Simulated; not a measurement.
SiO2:

```xyz
9
Lattice="4.9150 0.0000 0.0000 -2.4575 4.2565 0.0000 0.0000 0.0000 5.4313" Properties=species:S:1:pos:R:3 pbc="T T T"
Si    2.3047    0.0000    1.8104
Si   -1.1523    1.9959    3.6209
Si    1.3051    2.2606    0.0000
O     2.7648    2.4969    4.7892
O     3.2374    0.6137    2.9788
O     1.3702    1.1459    1.1683
O    -1.0873    3.1105    2.4525
O     0.7800    3.6428    0.6421
O     0.3073    1.7596    4.2630
```

The cell comes from a database or a generator and needn't be the stable form of this composition.

Base run:

```yaml
Program: an electronic-structure code
Functional: PBE0
Potentials_or_basis: built-in PAW
Cutoff: "420 eV (not typed: the program's choice for these potentials)"
k_mesh: 4 × 4 × 4
Occupations: fermi-dirac, width 0.05 eV
Spin: no spin polarisation
```

Its results: band gap on the k mesh 8.58 eV, indirect (least direct gap 8.87 eV); pressure 0.0 GPa; largest force 0.070 eV/Å.

The run is repeated on the same cell with these changes: functional from PBE0 to HSE06. What comes out?

Band gap on the k mesh 7.81 eV, indirect (least direct gap 8.10 eV); pressure 0.1 GPa; largest force 0.064 eV/Å.

Caveats: the PAW data sets come from PBE, with cores solved anew for the run's functional, which leaves a small shift of forces and pressure; the thresholds are loose for stress.

A k mesh can miss the band edges.

Wall time of the runs with 9 atoms in the input: HSE06 single point, 12 s; PBE0 single point, 31 s. They ran on one NVIDIA H100 GPU, with 2 threads of AMD EPYC 7R13 (Zen 3). Each time covers all that its run computed. The hosts were shared with other jobs. The program was a development build.
